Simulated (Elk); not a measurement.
# PrBi: computed DOS

```cif
data_structure
_symmetry_space_group_name_H-M 'P 1'
_symmetry_Int_Tables_number 1
_cell_length_a 4.0104
_cell_length_b 4.0104
_cell_length_c 4.0104
_cell_angle_alpha 90.000
_cell_angle_beta 90.000
_cell_angle_gamma 90.000
_cell_volume 64.50
loop_
_atom_site_label
_atom_site_type_symbol
_atom_site_fract_x
_atom_site_fract_y
_atom_site_fract_z
_atom_site_occupancy
Pr1 Pr 0.50000 0.50000 0.50000 1
Bi1 Bi 0.00000 0.00000 0.00000 1
```

The runs use the primitive cell with vectors (4.010, 0.000, 0.000), (0.000, 4.010, 0.000), (0.000, 0.000, 4.010) Å, to which the k mesh refers.

Structure from Materials Project entry mp-1011031 (possibly hypothetical), not relaxed further.

Where the f shell is localised, expect the real compound to differ from this run without U.

Runs of this kind can end on a higher state of the open shell or of the magnetic order, so this needn't be the ground state of the method.

Spin–orbit coupling is left out, though it moves levels of the heavy atoms by tenths of an eV or more.

Computed with Elk 11.2.3 with local patches, DFT, PBE, all-electron APW+lo, Dirac cores, scalar-relativistic bands.

Sampling and basis: a Γ-centred 8×8×8 k mesh, Fermi–Dirac smearing of 0.0816 eV, R·Kmax = 8 on the mean sphere radius, lmax = 10, spin-polarised from start moments Pr1 up, ending with a cell moment of 2.40 μB; no run of a second program bears this one out, and levels, gaps and moments can depend on Elk's basis and start.

(1) Which of the resolved shells contributes most within 0.3 eV of the Fermi level?

(2) Where is the centre of the filled Pr f states between -15 eV and the top of the filled states?

(3) Tabulate the density of states.

## Answers

(1) Pr f, with 73 % of all states there; Pr d follows with 6 %.

(2) -0.36 eV from the Fermi level.

(3) States per eV and cell, averaged over 0.6 eV, from -9.6 to 5.9 eV, with energies (bin centres) from the Fermi level; empty bins are left out. The partial columns, the largest 4 alone, are parts inside the muffin-tin spheres by angular momentum, or the part between the spheres (interstitial), summed over atoms of an element and both spins.
| E (eV) | spin-up | spin-down | Pr f | interstitial | Pr d | Bi p |
| --- | --- | --- | --- | --- | --- | --- |
| -9.4 | 0.07 | 0.04 | 0.00 | 0.02 | 0.00 | 0.00 |
| -4.2 | 0.06 | 0.02 | 0.00 | 0.05 | 0.00 | 0.02 |
| -3.6 | 0.31 | 0.23 | 0.00 | 0.31 | 0.02 | 0.16 |
| -3.0 | 1.07 | 0.96 | 0.01 | 1.09 | 0.15 | 0.66 |
| -2.4 | 0.82 | 0.91 | 0.03 | 0.89 | 0.14 | 0.58 |
| -1.9 | 0.74 | 0.70 | 0.04 | 0.71 | 0.13 | 0.49 |
| -1.3 | 0.79 | 0.64 | 0.11 | 0.64 | 0.15 | 0.45 |
| -0.7 | 1.24 | 0.76 | 0.49 | 0.70 | 0.20 | 0.54 |
| -0.1 | 5.71 | 0.85 | 4.74 | 0.94 | 0.38 | 0.42 |
| 0.5 | 5.73 | 0.49 | 4.63 | 0.82 | 0.47 | 0.21 |
| 1.0 | 2.35 | 2.55 | 3.22 | 0.89 | 0.58 | 0.11 |
| 1.6 | 0.42 | 7.23 | 6.49 | 0.68 | 0.34 | 0.05 |
| 2.2 | 1.57 | 3.83 | 3.20 | 0.98 | 0.98 | 0.06 |
| 2.8 | 1.27 | 1.88 | 0.31 | 1.17 | 1.34 | 0.05 |
| 3.3 | 0.64 | 1.15 | 0.09 | 0.67 | 0.78 | 0.07 |
| 3.9 | 0.79 | 0.57 | 0.06 | 0.43 | 0.65 | 0.15 |
| 4.5 | 0.98 | 0.76 | 0.06 | 0.48 | 0.90 | 0.24 |
| 5.1 | 0.91 | 1.16 | 0.06 | 0.54 | 1.02 | 0.36 |
| 5.7 | 0.87 | 0.94 | 0.04 | 0.53 | 0.78 | 0.31 |

Run time: the Elk run behind this (2 atoms in its input) took 4.5 min on one thread (processor not recorded).
